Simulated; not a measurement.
CaGaSi under changes of volume

One of the cells (21.475 Å³/atom); the others are scaled copies at fixed shape and fractional positions:

```
Ga Ca Si
1.0
     4.10792    0.00000    0.00000
    -2.05396    3.55756    0.00000
     0.00000    0.00000    4.40848
Ga Ca Si
1 1 1
Direct
  0.00000 0.00000 0.50000
  0.66667 0.33333 0.00000
  0.33333 0.66667 0.50000
```

The cell comes from a database or a generator and needn't be the stable form of this composition.

| Item | Value |
| --- | --- |
| Program | unnamed code |
| Functional | PBE |
| Potentials or basis | built-in PAW |
| Cutoff | 420 eV (not typed: the program's choice for these potentials) |
| k mesh | 8 × 8 × 6 |
| Occupations | fermi-dirac, width 0.05 eV |
| Spin | no spin polarisation |

| volume (Å³/atom) | energy over the lowest point (meV/atom) | pressure (GPa) |
| --- | --- | --- |
| 20.187 | ? | ? |
| 20.616 | 14.71 | 4.1 |
| 21.046 | 5.98 | 2.5 |
| 21.475 | 1.20 | 1.1 |
| 21.905 | 0.00 | -0.2 |
| 22.334 | 2.01 | -1.3 |
| 22.764 | 6.85 | -2.2 |

What does the run at 20.187 Å³/atom give?

Energy over the lowest point 27.86 meV/atom; pressure 5.8 GPa.

Worked out: A Birch-Murnaghan fit of order 3 (a polynomial in V^(-2/3)) to the other rows has its minimum at 21.84 Å³/atom with B0 = V·E''(V) = 61 GPa and B' = 4.6 at fixed shape and positions, which overstates the stiffness. It gives 27.87 meV/atom at 20.187 Å³/atom, against the run's 27.86, and -dE/dV = 5.8 GPa, against 5.8.

Energies are extrapolated to zero smearing.

Run times: 7 timed runs behind this (PBE single point; inputs of 3 atoms) took 2.5 to 2.9 s of wall time each (median 2.6 s), on 2 threads of Arm Neoverse V1. Launch command: `dft run input.yaml --threads 2 --pin off --max-ram 5120MiB --backend cpu --events-out ev --progress --plain --runs-dir out`. The hosts were shared, so the times are rough. The program was a development build.
